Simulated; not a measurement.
ZnO with Rb replacing Zn: Gradients around a point defect

Defect: Rb replacing Zn, cell charge -1, 48 atoms; a supercell of ZnO (wurtzite type, P6_3mc) built from an entry of the Crystallography Open Database (COD), with the ions relaxed around the defect (PBE).

```
CELL_PARAMETERS angstrom
6.49862 0.00000 0.00000
-4.87396 8.44195 0.00000
0.00000 0.00000 10.41142
ATOMIC_POSITIONS crystal
Rb 0.16697 0.24492 0.27413
Zn 0.16511 0.22008 0.73403
Zn 0.16950 0.55983 0.24541
Zn 0.15907 0.55637 0.75089
Zn 0.17613 0.90013 0.24835
Zn 0.16434 0.88201 0.75035
Zn 0.65564 0.21149 0.24146
Zn 0.67172 0.22615 0.75260
Zn 0.67778 0.56322 0.24518
Zn 0.68099 0.55852 0.75047
Zn 0.65665 0.88266 0.24411
Zn 0.65652 0.87672 0.74960
Zn 0.33064 0.11069 0.98943
Zn 0.34044 0.10744 0.51131
Zn 0.33603 0.44613 0.98564
Zn 0.34410 0.45443 0.51633
Zn 0.33254 0.77757 0.00394
Zn 0.33116 0.77487 0.49341
Zn 0.83139 0.10694 0.98893
Zn 0.81948 0.10318 0.51189
Zn 0.83434 0.44314 0.00465
Zn 0.83179 0.43943 0.49151
Zn 0.83303 0.77583 0.00358
Zn 0.83434 0.77696 0.49436
O 0.34292 0.10279 0.17256
O 0.34023 0.10379 0.70104
O 0.38348 0.50643 0.16357
O 0.34469 0.45625 0.70492
O 0.32110 0.77815 0.19228
O 0.32872 0.77329 0.68283
O 0.77953 0.08672 0.17020
O 0.81467 0.10004 0.70139
O 0.83221 0.44050 0.19571
O 0.83309 0.44233 0.68158
O 0.84621 0.78633 0.19279
O 0.83565 0.77699 0.68395
O 0.16698 0.22236 0.51649
O 0.16525 0.22342 0.93006
O 0.16882 0.55030 0.43746
O 0.16011 0.55780 0.93768
O 0.16930 0.89109 0.44006
O 0.16244 0.88380 0.93775
O 0.66428 0.21555 0.43616
O 0.67074 0.22716 0.93872
O 0.66342 0.55208 0.43739
O 0.67932 0.55710 0.93748
O 0.66720 0.88834 0.43735
O 0.65996 0.87869 0.93712
```

Atom numbers follow the list; atoms alike are taken as one site, whose name carries the number of the first.

The defect sits at fractional position (0.1670, 0.2449, 0.2741).

Level of theory: DFT, PBE, plane waves and PAW, scalar-relativistic, 420 eV cutoff, Γ-centred 3×2×2 k-points, Fermi–Dirac smearing 0.01 eV, cell charge -1.

C_Q = eQV_zz/h, which is 24.18 MHz for Q = 1 b and V_zz = 10²¹ V/m²; η = (V_xx − V_yy)/V_zz.

Moments used: Q(85Rb) = 276.0 mb; Q(17O) = -25.58 mb; Q(67Zn) = 122.0 mb.

The last gradient column comes from a run on the pure host: its own cell of 4 atoms at the same lattice, PBE, 12×12×7 k-points, ions relaxed with PBE. Small differences can come from the two k-meshes. Its pressure is 5 GPa.

Problem. List the sites by distance from the defect with their parameters.

Solution. The run is not spin-polarised.

| site | atoms alike | distance (Å) | V_zz (10²¹ V/m²) | η | C_Q (MHz) | V_zz (η) in the pure host |
| --- | --- | --- | --- | --- | --- | --- |
| Rb | 1 | 0.00 | 4.50 | 1.00 | 30.0 | Zn 0.52 (0.00) |
| O25 | 1 | 2.44 | -8.22 | 0.20 | 5.08 | -0.27 (0.00) |
| O31 | 1 | 2.45 | -8.75 | 0.07 | 5.41 | -0.27 (0.00) |
| O27 | 1 | 2.49 | -8.94 | 0.03 | 5.53 | -0.27 (0.00) |
| O37 | 1 | 2.53 | -6.82 | 0.05 | 4.22 | -0.27 (0.00) |
| Zn3 | 1 | 3.08 | 3.40 | 0.95 | 10.0 | 0.52 (0.00) |
| Zn16 | 1 | 3.08 | -3.32 | 0.47 | -9.80 | 0.52 (0.00) |
| Zn20 | 1 | 3.16 | -3.57 | 0.55 | -10.5 | 0.52 (0.00) |
| Zn7 | 1 | 3.19 | 5.09 | 0.13 | 15.0 | 0.52 (0.00) |
| Zn9 | 1 | 3.23 | -3.79 | 0.75 | -11.2 | 0.52 (0.00) |
| Zn14 | 1 | 3.27 | -3.64 | 0.53 | -10.8 | 0.52 (0.00) |
| Zn5 | 1 | 3.40 | -3.68 | 0.88 | -10.8 | 0.52 (0.00) |
| Zn6 | 1 | 6.09 | 1.14 | 0.35 | 3.36 | 0.52 (0.00) |
| O30 | 1 | 6.35 | -0.84 | 0.53 | 0.517 | -0.27 (0.00) |

The nearest sites are listed, then the nearest (where missing) and the farthest of each element: 14 of 48 sites, with |V_zz| up to 4.07 on the others.

Against the pure host, among the host's own atoms, the gradient tensor moves most on O27 at 2.49 Å, by 9.02 along its most changed direction (V_zz from -0.27 to -8.94, now along another axis); on O30, the farthest listed (6.35 Å), it moves by 0.97. On O25, O31, O27, Zn16, Zn20, Zn9, Zn14, Zn5, Zn6 and O30 the largest value lies along another axis than in the host, so the two V_zz can't be compared directly.

The impurity has 4 O at 2.44–2.53 Å.

The defect repeats with the cell of 48 atoms, so it feels its images. Zn7, Zn6 and O30 lie about as near to a second image as to the first, so V_zz and η there (zeros too) aren't those beside a lone defect. The shape of the repeated cell lowers the symmetry of the defect's site from 3m to 1, so η and the spread among like neighbours partly reflect the cell. A uniform background compensates the cell's charge. Without spin–orbit coupling (the program notes it for Rb) the gradients can shift by some per cent, and by up to a factor of two as the program warns. With a gap of 0.7 eV on this mesh, small gradients can still move by 0.1 × 10²¹ V/m² or more as the k-mesh gets denser. The cell keeps the host's lattice, and with the defect in it the PBE pressure is 8 GPa (in a charged cell this depends on the convention for the mean potential). Where η is near 1 the sign of V_zz means little.

Run times: of two timed runs behind this (inputs of 4 to 48 atoms), the shorter took 39 s of wall time and the longer 7.2 min, on 1 to 4 threads of Arm Neoverse N1 or Arm Neoverse V1. Launch command of the longer: `dft run input.yaml --threads 4 --pin off --max-ram 8192MiB --backend cpu --events-out ev --progress --plain --runs-dir out`. The machines were shared, so the times are rough. The program was a development build.
